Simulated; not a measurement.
TiPd: the effect of strain

TiPd:

```xyz
2
Lattice="2.7021 0.0000 0.0000 0.0000 2.7021 0.0000 0.0000 0.0000 3.8658" Properties=species:S:1:pos:R:3 pbc="T T T"
Pd    1.3511    1.3511    1.9329
Ti    0.0000    0.0000    0.0000
```

The cell comes from a database or a generator and needn't be the stable form of this composition.

Alike in all runs:

```yaml
Program: an electronic-structure code
Task: single point
Functional: PBEsol
Potentials_or_basis: built-in PAW
Cutoff: "420 eV (not typed: the program's choice for these potentials)"
k_mesh: 8 × 8 × 6
Occupations: fermi-dirac, width 0.05 eV
Spin: no spin polarisation
Kind_of_strain: biaxial
```

Q: One run gave: pressure -0.7 GPa. Which strain did it use?
A. 0.01
B. 0
C. 0.04
D. -0.01
E. 0.02

A: D.

| strain | pressure (GPa) |
| --- | --- |
| -0.04 | 11.5 |
| -0.02 | 2.9 |
| -0.01 | -0.7 |
| 0 | -3.9 |
| 0.01 | -6.8 |
| 0.02 | -9.3 |
| 0.04 | -13.7 |

Caveats: the PAW data sets come from PBE, with cores solved anew for the run's functional, which leaves a small shift of forces and pressure.

Timing: 7 timed runs behind this (PBEsol single point; inputs of 2 atoms) took 1.5 to 2.2 s of wall time each (median 1.8 s), on 2 threads of AMD EPYC 7R43 (Zen 3). The hosts were shared, so the times are rough. The program was a development build.
